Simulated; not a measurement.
**AlRh under changes of volume**

One of the cells (13.196 Å³/atom); the others are scaled copies at fixed shape and fractional positions:

```
Rh Al
1.0
     2.97732    0.00000    0.00000
     0.00000    2.97732    0.00000
     0.00000    0.00000    2.97732
Rh Al
1 1
Direct
  0.50000 0.50000 0.50000
  0.00000 0.00000 0.00000
```

The cell comes from a database or a generator and needn't be the stable form of this composition.

| Property | Result |
| --- | --- |
| Program | unnamed code |
| Functional | PBEsol |
| Potentials or basis | all-electron LAPW, scalar-relativistic |
| Cutoff | 266 eV (chosen from the basis error) |
| Basis error allowed | 0.0005 eV/atom |
| k mesh | 9 × 9 × 9 |
| Occupations | fermi-dirac, width 0.05 eV |
| Spin | no spin polarisation |

```csv
volume (Å³/atom),energy over the lowest point (meV/atom),pressure (GPa)
12.404,28.28,13.5
12.668,10.63,8.0
12.932,1.50,3.2
13.196,0.00,-1.2
13.460,5.32,-5.1
13.724,16.74,-8.6
13.988,?,?
```

Task: What does the run at 13.988 Å³/atom give?

Result: Energy over the lowest point 33.63 meV/atom; pressure -11.8 GPa.

Worked out: A Birch-Murnaghan fit of order 3 (a polynomial in V^(-2/3)) to the other rows has its minimum at 13.12 Å³/atom with B0 = V·E''(V) = 212 GPa and B' = 4.5. It gives 33.62 meV/atom at 13.988 Å³/atom, against the run's 33.63, and -dE/dV = -11.8 GPa, against -11.8.

Energies are extrapolated to zero smearing.

Timing: 6 timed runs behind this (PBEsol single point; inputs of 2 atoms) took 6.1 to 6.3 s of wall time each (median 6.2 s), on one thread of Arm Neoverse V2. Launch command: `dft run input.yaml --threads 1 --pin off --max-ram 3072MiB --backend cpu --events-out ev --progress --plain --runs-dir out`. The hosts were shared, and the program was a development build.
